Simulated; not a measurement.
**Relaxing lanthanum (dhcp)**

Computed with DFT, revPBE, plane waves (420 eV) with PAW, scalar-relativistic. (PAW data from PBE, frozen cores regenerated.)

k-point mesh 10×10×3, Fermi-Dirac smearing 0.1 eV, no spin polarisation. Cell and atoms relax.

Starting structure:

```
La
1.0
     3.77000    0.00000    0.00000
    -1.88500    3.26492    0.00000
     0.00000    0.00000   12.15900
La
4
Direct
  0.00000 0.00000 0.00000
  0.00000 0.00000 0.50000
  0.33333 0.66667 0.75000
  0.66667 0.33333 0.25000
```

Q: What cell does the relaxation end in?

A: P6_3/mmc with a = 3.819 Å, c = 12.267 Å (c/a = 3.212); 38.73 Å³ per atom against 37.42 at the start (3.5 %).

Q: How much energy does the relaxation gain?

A: 3.6 meV per atom.

Path of the relaxation (the plane waves are chosen anew near the end, which can shift the energy a little):

| step | E − E(final) (meV/atom) | V (Å³/atom) | P (GPa) | max force (eV/Å) |
| --- | --- | --- | --- | --- |
| 0 | 3.60 | 37.416 | 0.87 | 0.000 |
| 1 | 0.31 | 38.357 | 0.24 | 0.000 |
| 2 | 0.03 | 38.729 | 0.01 | 0.000 |
| 3 | 0.00 | 38.729 | 0.01 | 0.000 |

The revPBE relaxation behind this (4 atoms in its input) took 46 s on one thread (processor not recorded). The program was a development build.
